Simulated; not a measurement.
# TiW under changes of volume

One of the cells (16.055 Å³/atom); the others are scaled copies at fixed shape and fractional positions:

```xyz
2
Lattice="1.5937 -2.2546 0.0000 1.5937 2.2546 0.0000 0.0000 0.0000 4.4681" Properties=species:S:1:pos:R:3 pbc="T T T"
W     1.5937    0.0000    2.2341
Ti    0.0000    0.0000    0.0000
```

The cell comes from a database or a generator and needn't be the stable form of this composition.

| Item | Value |
| --- | --- |
| Program | unnamed code |
| Functional | PBEsol |
| Potentials or basis | built-in PAW |
| Cutoff | 420 eV (not typed: the program's choice for these potentials) |
| k mesh | 10 × 10 × 6 |
| Occupations | fermi-dirac, width 0.05 eV |
| Spin | no spin polarisation |

| volume (Å³/atom) | energy over the lowest point (meV/atom) | pressure (GPa) |
| --- | --- | --- |
| 15.092 | ? | ? |
| 15.413 | 1.64 | 3.1 |
| 15.734 | 0.00 | -1.3 |
| 16.055 | 6.68 | -5.2 |
| 16.376 | 20.93 | -8.8 |
| 16.697 | 42.06 | -12.1 |
| 17.018 | 69.44 | -15.1 |

Task: What does the run at 15.092 Å³/atom give?

Result: Energy over the lowest point 12.46 meV/atom; pressure 8.0 GPa.

Worked out: A Birch-Murnaghan fit of order 3 (a polynomial in V^(-2/3)) to the other rows has its minimum at 15.63 Å³/atom with B0 = V·E''(V) = 208 GPa and B' = 3.7 at fixed shape and positions, which overstates the stiffness. It gives 12.45 meV/atom at 15.092 Å³/atom, against the run's 12.46, and -dE/dV = 7.8 GPa, against 8.0.

Energies are extrapolated to zero smearing.

Caveats: the PAW data sets come from PBE, with cores solved anew for the run's functional, which leaves a small shift of forces and pressure.

Run times: 7 timed runs behind this (PBEsol single point; inputs of 2 atoms) took 3.4 to 4.5 s of wall time each (median 3.8 s), on one thread of Intel Xeon at 2.3 GHz. Launch command: `dft run input.yaml --threads 1 --pin off --max-ram 3584MiB --backend cpu --events-out ev --progress --plain --runs-dir out`. The hosts were shared, and the program was a development build.
